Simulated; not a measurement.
**An input for SiO$_{2}$**

SiO$_{2}$ is taken as a measured crystal structure (space group P6_222), 9 atoms in the cell. Source: COD entry 9005025; it may be a high-temperature, high-pressure or metastable form.

Method: DFT, r2SCAN, PAW, plane waves, scalar-relativistic in a development build ahead of 0.2.0.

```yaml
crystal:
  lattice:
    - [4.99650176, 0.0, 0.0]
    - [-2.49825088, 4.32709746, 0.0]
    - [0.0, 0.0, 5.457]
  atoms:
    - { symbol: Si, position: [0.5, 0.0, 0.0] }
    - { symbol: Si, position: [0.5, 0.5, 0.33333333] }
    - { symbol: Si, position: [0.0, 0.5, 0.66666667] }
    - { symbol: O, position: [0.4152, 0.2076, 0.16666667] }
    - { symbol: O, position: [0.2076, 0.4152, 0.5] }
    - { symbol: O, position: [0.7924, 0.2076, 0.83333333] }
    - { symbol: O, position: [0.5848, 0.7924, 0.16666667] }
    - { symbol: O, position: [0.7924, 0.5848, 0.5] }
    - { symbol: O, position: [0.2076, 0.7924, 0.83333333] }
hamiltonian:
  xc: r2scan
  pseudopotentials: { kind: paw }
basis:
  ecutwfc: 500
kpoints:
  mp_grid: { grid: [4, 4, 4] }
scf:
  occupations: { method: gaussian, width: 0.1 }
  lower_state_search: "off"
  algorithm: density_mixing
  max_iter: 50
  mixing: { algorithm: broyden, ndim: 8, beta: 3.0 }
output:
  forces: true
  stress: true
```

Gaps of semilocal functionals run low against measured ones.

Launched as:
```sh
dft run input.yaml --threads 2 --pin off --max-ram 5120MiB --backend cpu --events-out ev --progress --plain --runs-dir out
```

Machine: 2 threads of Arm Neoverse V2 (shared host).

Does the program run this input?

No, it refuses it: invalid value for `scf.mixing.beta`: must be finite and in (0, 1]; got 3

What has to change?

The setting at fault is “Broyden, β 3.0, history 8”: with the default settings (MSR1 mixing, preconditioner Resta) the same cell converges in 7 iterations, with a gap of 6.48 eV on the k-mesh. Changes that cure it: β lowered to 0.75 (7 iterations).
